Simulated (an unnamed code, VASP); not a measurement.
**One calculation of BeC2, two programs**

The input INCAR:

```
SYSTEM = BeC2
  PREC = Accurate
  ENCUT = 520
  EDIFF = 1E-7
  ISMEAR = 0
  SIGMA = 0.1
  LREAL = .FALSE.
  LASPH = .TRUE.
  NELM = 100
  ALGO = Normal
  ISIF = 2
  LWAVE = .FALSE.
  LCHARG = .FALSE.
  GGA = PE
  NBANDS = 12
```

Contents of KPOINTS:

```
Automatic mesh
0
G
  6 6 6
  0 0 0
```

Contents of POSCAR:

```
BeC2
1.0
    1.6222863126      0.9366274393      3.3086375127
   -1.6222863126      0.9366274393      3.3086375127
    0.0000000000     -1.8732548785      3.3086375127
Be C
1 2
Direct
    0.0000000000      0.0000000000      0.0000000000
    0.5529160176      0.5529160176      0.5529160176
    0.4470839824      0.4470839824      0.4470839824
```

Input for the unnamed code:

```yaml
crystal:
  lattice:
    - [1.6222863126, 0.9366274393, 3.3086375127]
    - [-1.6222863126, 0.9366274393, 3.3086375127]
    - [0.0, -1.8732548785, 3.3086375127]
  atoms:
    - { symbol: Be, position: [0.0, 0.0, 0.0] }
    - { symbol: C, position: [0.5529160176, 0.5529160176, 0.5529160176] }
    - { symbol: C, position: [0.4470839824, 0.4470839824, 0.4470839824] }
basis:
  ecutwfc: 420
kpoints:
  mp_grid: { grid: [6, 6, 6] }
hamiltonian:
  xc: pbe
scf:
  occupations: { method: gaussian, width: 0.1 }
output:
  forces: true
  stress: true
  eigenvalues: true
```

Alike in both runs: task single point; functional PBE; k mesh 6 × 6 × 6; occupations gaussian, width 0.1 eV; no spin polarisation.

|  | VASP | unnamed code |
| --- | --- | --- |
| version | VASP 6.6.1 | unnamed code |
| potentials or method | VASP PAW PBE potentials, release 64 (Be, C) | scalar-relativistic, plane waves, PAW |
| plane-wave cutoff (eV) | 520 | 420 |
| valence electrons in the cell | 10 | 10 |

The unnamed code gave:

```
gap on the k mesh at the Fermi level (eV) : 2.59
least direct gap on the mesh (eV)         : 3.53
rms of the force components (eV/Å)        : 14.282
```

What did VASP give for the same quantities?

gap on the k mesh at the Fermi level (eV): 2.60; least direct gap on the mesh (eV): 3.53; rms of the force components (eV/Å): 14.647.

Atom by atom the forces differ by 0.365 eV/Å (rms over components).

Caveats: the standard files for N, O and F lose accuracy on very short bonds; forces of over 1 eV/Å show positions far from the minimum, so gaps and moduli don't describe the material at rest. A k mesh can miss the band edges.

Time and hardware:

- unnamed code: 1.2 s of wall time on 1 thread (processor not recorded), started by `dft run input.yaml --threads 1 --pin off --max-ram 1331MiB --backend cpu --events-out ev --progress --plain --runs-dir out`.

Each time is that of a single run on a host shared with other jobs, which can slow it. A time includes anything else that the run computed. The unnamed code was a development build. These times show the scale of the cost.
